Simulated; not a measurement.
**Notes on AlCuS2**

```xyz
8
Lattice="0.0000 5.2812 0.0000 5.2812 0.0000 0.0000 2.6406 2.6406 -5.1707" Properties=species:S:1:pos:R:3 pbc="T T T"
Cu    0.0000    0.0000    0.0000
Cu    2.6406    5.2812   -2.5853
Al    2.6406    2.6406    0.0000
Al    5.2812    2.6406   -2.5853
S     4.0559    3.9609   -3.8780
S     1.3203    3.8658   -1.2927
S     6.5064    6.6015   -3.8780
S     3.9609    1.4154   -1.2927
```

Level: LDA, with U_eff = 2.1 eV on Cu d, V = 1.14 eV between Cu d and S p within 2.793 Å (all-electron-ortho-atomic projectors), no spin polarisation; 420 eV; 6×6×6 Γ-centred mesh; tetrahedron occupations; fixed geometry.

Q: What is the band gap?

A: The gap is 2.27 eV, direct at the points sampled. A semilocal functional usually gives too small a gap.

Q: Which element gives electrons and which takes them?

A: Bader charges in e: Al +2.24, Cu +0.40, S -1.32. In the mean Al gives up most and S takes most.

Q: Is the cell too large or too small?

A: The pressure is -0.7 GPa (compression positive), so with the atoms held at these fractions the cell would first shrink; the forces are large, so a full relaxation may end otherwise.

Q: Which atom feels the largest force, and which way?

A: The largest is on S7 (and as large on other atoms): 0.97 eV/Å, components (0.97, 0.00, 0.00). It makes 124° with the line to a nearest neighbour, Al3 at 2.22 Å.

Origin: a database entry at a rescaled volume. Caveats: empty levels are not fully converged; forces and stress under tetrahedra may miss the slope of the energy.

Timing: the run behind this (8 atoms in its input) needed 88 s of wall time on one thread (processor not recorded). The program was a development build.
